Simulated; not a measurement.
# Two inputs for Ca3V2O8

This input was run with an electronic-structure code:

```yaml
crystal:
  lattice:
    - [4.794678363, -2.76078685, 0.0]
    - [4.794678363, 2.76078685, 0.0]
    - [-3.1380884778, 0.0, 6.3034747634]
  atoms:
    - { symbol: Ca, position: [0.80634027, 0.80634027, 0.41087087] }
    - { symbol: Ca, position: [0.19365973, 0.19365973, 0.58912913] }
    - { symbol: Ca, position: [0.0, 0.0, 0.0] }
    - { symbol: V, position: [0.59677298, 0.59677298, 0.78798389] }
    - { symbol: V, position: [0.40322702, 0.40322702, 0.21201611] }
    - { symbol: O, position: [0.22774003, 0.73899388, 0.69782311] }
    - { symbol: O, position: [0.68425503, 0.68425503, 0.05640231] }
    - { symbol: O, position: [0.26345432, 0.26345432, 0.30282275] }
    - { symbol: O, position: [0.73899388, 0.22774003, 0.69782311] }
    - { symbol: O, position: [0.77225997, 0.26100612, 0.30217689] }
    - { symbol: O, position: [0.26100612, 0.77225997, 0.30217689] }
    - { symbol: O, position: [0.31574497, 0.31574497, 0.94359769] }
    - { symbol: O, position: [0.73654568, 0.73654568, 0.69717725] }
kpoints:
  mp_grid: { grid: [2, 2, 1] }
scf:
  occupations: { method: tetrahedron_uncorrected }
hamiltonian:
  xc: pbe
  pseudopotentials: { kind: paw }
output:
  forces: true
  stress: true
  populations: true
  efg:
    quadrupole_moments_barn: { Ca: -0.0408, V: -0.052, O: -0.02558 }
    contact_densities: true
basis:
  ecutwfc: "58.8 Ry"
```

```sh
dft run input.yaml --threads 1 --pin off --max-ram 2560MiB --backend cpu --events-out ev --progress --plain --runs-dir out
```

It converged. Of its output the block on the nuclei alone is shown, without the SCF iterations, energies, forces and stress (one atom of each set):

```
--- PAW observables at the nuclei: V_zz in 10²¹ V/m², potentials from the cell's mean, atoms counted from 1 ---
  atom   1  Ca V_zz =    -5.793094   η = 0.0074   by run symmetry: allowed   C_q = +5.7151 MHz
            electrostatic potential = -2215.205588 V   contact ρ = 41252.529598 e/Å³
  atom   3  Ca V_zz =    -5.570786   η = 0.0725   by run symmetry: allowed   C_q = +5.4958 MHz
            electrostatic potential = -2215.059070 V   contact ρ = 41251.782311 e/Å³
  atom   4  V  V_zz =    -0.345818   η = 0.2842   by run symmetry: allowed   C_q = +0.4348 MHz
            electrostatic potential = -2688.538482 V   contact ρ = 66021.728955 e/Å³
  atom   6  O  V_zz =    -1.653550   η = 0.4432   by run symmetry: allowed   C_q = +1.0228 MHz
            electrostatic potential = -623.047583 V   contact ρ = 2158.311015 e/Å³
  atom   7  O  V_zz =    +1.093428   η = 0.1431   by run symmetry: allowed   C_q = -0.6763 MHz
            electrostatic potential = -623.091376 V   contact ρ = 2158.790277 e/Å³
  atom   8  O  V_zz =    -1.726975   η = 0.5569   by run symmetry: allowed   C_q = +1.0682 MHz
            electrostatic potential = -623.034593 V   contact ρ = 2158.310610 e/Å³
```

Task: Can these gradients be trusted, and how do they compare with a run on standard settings?

Result: Not as converged values. Against the standard input the change is `scf.occupations.width`: 0.02 → not typed; `scf.occupations.method`: fermi_dirac → tetrahedron_uncorrected; `kpoints.mp_grid.grid`: [5, 5, 4] → [2, 2, 1]; `basis.ecutwfc`: not typed → 58.8 Ry. A site carries the number of its first atom; V_zz in 10²¹ V/m².

```json
{"site": "Ca1", "V_zz standard": "-6.15", "η standard": "0.02", "V_zz here": "-5.79", "η here": "0.01"}
{"site": "Ca3", "V_zz standard": "-5.17", "η standard": "0.02", "V_zz here": "-5.57", "η here": "0.07"}
{"site": "V", "V_zz standard": "0.43", "η standard": "0.87", "V_zz here": "-0.35", "η here": "0.28"}
{"site": "O6", "V_zz standard": "-1.74", "η standard": "0.40", "V_zz here": "-1.65", "η here": "0.44"}
{"site": "O7", "V_zz standard": "1.00", "η standard": "0.05", "V_zz here": "1.09", "η here": "0.14"}
{"site": "O8", "V_zz standard": "-1.73", "η standard": "0.42", "V_zz here": "-1.73", "η here": "0.56"}
```

The largest change of V_zz along a kept axis is on Ca3, from -5.17 to -5.57. In per cent, |V_zz| changes by -6 to +8 on Ca, -5 to +9 on O (all sites that start above 0.5). On V the largest principal value lies along another axis in the second run, so the two V_zz can't be compared directly. At these positions the changed run has forces up to 0.3 eV/Å, so its atoms aren't at their own equilibrium. SCF iterations: 6 and 8. New warnings: band table not solved further. In the changed run the k-mesh is coarser than the standard one, so its values aren't converged ones.

Time and hardware: of two timed runs behind this (inputs of 13 atoms), the shorter needed 10 s of wall time and the longer 29 s, on one thread of Arm Neoverse V1. The hosts were shared with other jobs. The program was a development build.
